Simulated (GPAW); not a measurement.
Runs of GPAW 26.7.0 on MoSe4. The cell holds a slab with vacuum, 5 atoms: a = 3.320 Å, b = 3.320 Å, c = 46.875 Å, α = 90.00°, β = 90.00°, γ = 120.00°. 

```csv
task,level,potentials or basis,cell,series job,gap on the mesh (eV),largest force (eV/Å),work function (eV)
single point,LDA,"the program's PAW data sets (release 1.2.1) made for this functional, pw","the (0 0 1) slab of MoSe2, cut from the database cell, not relaxed",-,none,(a),6.68
single point,r2SCAN,"GPAW PAW data sets (gpaw-data 1.2.1), pw","the (0 0 1) slab of MoSe2, cut from the database cell, not relaxed",-,none,-,6.79
single point,RPBE,"the program's PAW data sets (release 1.2.1) made for this functional, pw","the (0 0 1) slab of MoSe2, cut from the database cell, not relaxed",-,none,(b),6.40
single point,revPBE,"the program's PAW data sets (release 1.2.1) made for this functional, pw","the (0 0 1) slab of MoSe2, cut from the database cell, not relaxed",-,none,0.40,6.40
single point,PBEsol,"PAW data sets generated in the run's folder for this functional, pw","the (0 0 1) slab of MoSe2, cut from the database cell, not relaxed",-,none,0.15,6.52
single point,WC,"PAW data sets generated in the run's folder for this functional, pw","the (0 0 1) slab of MoSe2, cut from the database cell, not relaxed",-,none,0.09,6.52
single point,BEEF-vdW,"GPAW PAW data sets (gpaw-data 1.2.1), pw","the (0 0 1) slab of MoSe2, cut from the database cell, not relaxed",-,none,(c),6.69
```

Alike in all rows: no spin polarisation; k mesh 9 × 9 × 1; cutoff (eV) 450; smearing fermi-dirac 0.05 eV.

Problem. Estimate the missing entries.

Solution. (a) 0.44; (b) 0.45; (c) 0.48.

Caveats: the PAW data sets were made with another functional, which shifts forces and pressure a little (some runs).

A k mesh can miss the band edges, and the runs leave out spin-orbit coupling on Mo, Se.

A gap of «none» marks a metal or a gap under the smearing width.

Runs at the PBE level aren't shown here.

Wall-clock times with 5 atoms in the input: LDA single point, 2.7 min; BEEF-vdW single point, 2.8 min; RPBE single point, 3.3 min; WC single point, 3.8 min; PBEsol single point, 3.8 min; revPBE single point, 4.2 min; r2SCAN single point, 9.3 min. They ran on one thread of Arm Neoverse V2. This isn't a like-for-like benchmark. The hosts were shared, so the times are rough.
